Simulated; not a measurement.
Take a crystal in which Ir has been replaced by Pt on all its sites, with the cell rescaled by a rough guess (in some cases also distorted within its space group) and nothing relaxed:

```yaml
crystal:
  lattice:
    - [3.99941, 0.00000, 0.00000]
    - [-1.99970, 3.46359, 0.00000]
    - [0.00000, 0.00000, 5.65746]
  atoms:
    - { symbol: Sn, position: [0.33333, 0.66667, 0.25000] }
    - { symbol: Sn, position: [0.66667, 0.33333, 0.75000] }
    - { symbol: Pt, position: [0.00000, 0.00000, 0.00000] }
    - { symbol: Pt, position: [0.00000, 0.00000, 0.50000] }
```

Computed with DFT PBE, scalar-relativistic, plane waves, PAW.

Plane waves to 420 eV, a k mesh through Γ of 12×12×8 on the computed 4-atom cell and Gaussian smearing (0.10 eV); no spin polarisation.

Will this cell want to expand or contract, and how hard?

The pressure is 9.0 GPa (positive in compression), so the cell would expand.

Is it a metal on this mesh?

Yes, a band crosses the Fermi level.

What is its energy against the elements in their standard states?

-0.500 eV/atom at this unrelaxed geometry, with the elements in the same functional.

Spin-orbit coupling is left out, which matters for the bands of heavy elements.

Run times: 3 timed runs behind this needed 4.2 to 6.8 s of wall time each, on one thread (processor not recorded). Among them: PBE single point, 6.8 s. The program was a development build.
